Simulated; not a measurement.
The system is CaSi2.

```
Ca Si
1.0
     3.85000    0.00000    0.00000
    -1.92500    3.33420    0.00000
     0.00000    0.00000    5.20000
Ca Si
1 2
Direct
  0.00000 0.00000 0.00000
  0.66667 0.33333 0.60000
  0.33333 0.66667 0.40000
```

Measurements of this composition are mostly on another form, of space group No. 166.

* Program: an electronic-structure code
* Task: relaxation of cell and atoms
* Functional: PBEsol
* Potentials or basis: built-in PAW
* Cutoff: 420 eV (not typed: the program's choice for these potentials)
* k mesh: 8 × 8 × 5
* Occupations: fermi-dirac, width 0.05 eV
* Spin: no spin polarisation

At the start: volume 22.25 Å³/atom.

Question: How do energy, volume and symmetry change on relaxing?

Answer: It ends after 6 steps and the volume is 20.81 Å³/atom (-6.5 %); space group P-3m1 (No. 164, to 0.05 Å).

The path:
```csv
step,energy change (eV),largest force (eV/Å),volume (Å³)
1,0.0000,0.8657,66.75
2,-0.1266,0.1132,65.06
3,-0.1404,0.0908,61.02
4,-0.1475,0.0279,62.51
5,-0.1476,0.0007,62.43
6,-0.1474,0.0008,62.43
```

Final structure:
```yaml
crystal:
  lattice:
    - [3.87037, 0.00000, 0.00000]
    - [-1.93518, 3.35184, 0.00000]
    - [0.00000, 0.00000, 4.81244]
  atoms:
    - { symbol: Ca, position: [0.00000, 0.00000, 0.00000] }
    - { symbol: Si, position: [0.66667, 0.33333, 0.58562] }
    - { symbol: Si, position: [0.33333, 0.66667, 0.41438] }
```

Caveat: the plane-wave basis is chosen anew once the cell has moved, so the energies of steps on either side of that aren't comparable; the PAW data sets come from PBE, with cores solved anew for the run's functional, which leaves a small shift of forces and pressure.

Cost: the PBEsol cell relaxation behind this (3 atoms in its input) took 3.5 s on 2 threads of Intel Xeon 6975P-C (Granite Rapids), with a peak memory of 0.4 GiB. Command: `dft run input.yaml --threads 2 --pin off --max-ram 5632MiB --backend cpu --events-out ev --progress --plain --runs-dir out`. The host was shared, so the time is rough. The program was a development build.
